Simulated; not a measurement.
## Elastic constants of NbN: input and output

All numbers below come from an electronic-structure code, DFT PBEsol, scalar-relativistic, plane waves, PAW.

Launched with:
```bash
dft run input.yaml --threads 1 --pin off --max-ram 4096MiB --backend cpu --events-out ev --progress --plain --runs-dir out
```

Input (bare energies are in eV):
```yaml
crystal:
  lattice:
    - [2.9598156634, 0.0, 0.0]
    - [-1.4799078317, 2.563275555, 0.0]
    - [0.0, 0.0, 5.5053039299]
  atoms:
    - { symbol: Nb, position: [0.3333333333, 0.6666666667, 0.25] }
    - { symbol: Nb, position: [0.6666666667, 0.3333333333, 0.75] }
    - { symbol: "N", position: [0.0, 0.0, 0.0] }
    - { symbol: "N", position: [0.0, 0.0, 0.5] }
basis:
  ecutwfc: 420
kpoints:
  mp_grid: { grid: [18, 18, 8] }
hamiltonian:
  xc: pbesol
scf:
  occupations: { method: fermi_dirac, width: 0.15 }
output:
  forces: true
  stress: true
  eigenvalues: true
elastic:
  mode: relaxed_ion
  amplitude: 0.005
  stencil: two_point
```

From the output:
```
--- Elastic constants: 3 strain directions × 2 members + reference (group order 24) ---
  dense FFT box of the reference and of every strained cell: 20×20×40
  strains applied: 11, 33, 23; error gains: componentwise 1.00 (the most a stress slope's error grows in a printed constant), spectral 1.41 (1 for all six strains in a standard setting)
  C = ∂σ_k/∂η_j (tension-positive GPa; Voigt order 11 22 33 23 13 12):
       619.229    218.548    182.785      0.000     -0.000     -0.000
       218.548    619.229    182.785      0.000      0.000      0.000
       182.730    182.730    658.642      0.000     -0.000     -0.000
         0.000     -0.000     -0.000    208.273      0.000      0.000
        -0.000      0.000     -0.000     -0.000    208.273      0.000
        -0.000      0.000     -0.000     -0.000     -0.000    200.340
  reference stress σ⁰ (GPa):     -0.002     -0.002      0.003     -0.000      0.000     -0.000
  C* (energy form; C + prestress term) asymmetry max|C*_kj − C*_jk| = 5.019e-2 GPa — a small one proves nothing (zero by symmetry where the batch's group is 432, −43m or m−3m); a large one is finite-difference/SCF noise where every solve ...
  moduli (Voigt/Reuss/Hill, GPa): K = 340.58/340.58/340.58   G = 210.91/210.09/210.50   E = 523.63   ν = 0.244
  mechanically stable: yes (min eigenvalue of sym C = 200.34 GPa)
  the stresses are not corrected for the forces that the relaxations left standing (`elastic.f_tol`)
  strain η (Voigt 11):  stress-route row diagonal C_11 = 619.23 GPa, energy-path curvature d²(F+E_count+ΔE)/dδ²/Ω₀ = 619.26 GPa
         δ    σ_11 (GPa) F (eV) n_scf n_hpsi n_pw
    -5.000e-3      -3.1465       -9753.1450513       6  157187    841   relax 3 steps, max|allowed force component| 2.57e-6 eV/Å
     5.000e-3       3.0458       -9753.1451133       9  178664    855   relax 3 steps, max|allowed force component| 2.00e-7 eV/Å
  strain η (Voigt 33):  stress-route row diagonal C_33 = 658.64 GPa, energy-path curvature d²(F+E_count+ΔE)/dδ²/Ω₀ = 658.65 GPa
         δ    σ_33 (GPa) F (eV) n_scf n_hpsi n_pw
    -5.000e-3      -3.3276       -9753.1449218       9   85632    843   relax 0 steps, max|allowed force component| 1.85e-17 eV/Å
     5.000e-3       3.2588       -9753.1449601       7   72860    855   relax 0 steps, max|allowed force component| 1.67e-16 eV/Å
  strain η (Voigt 23):  stress-route row diagonal C_44 = 208.27 GPa, energy-path curvature d²(F+E_count+ΔE)/dδ²/Ω₀ = 208.32 GPa
         δ    σ_23 (GPa) F (eV) n_scf n_hpsi n_pw
    -5.000e-3      -1.0414       -9753.1464112       9  272875    855   relax 3 steps, max|allowed force component| 4.19e-6 eV/Å
     5.000e-3       1.0414       -9753.1464112       9  273400    855   relax 3 steps, max|allowed force component| 1.95e-6 eV/Å
```

Time: 8 min on 1 thread of Arm Neoverse V2, on a shared host, peak memory 0.8 GiB.

In a metal, frequencies and elastic constants depend on the k mesh and the smearing, soft modes and shear constants most.

This form isn't the usual stable structure of the compound.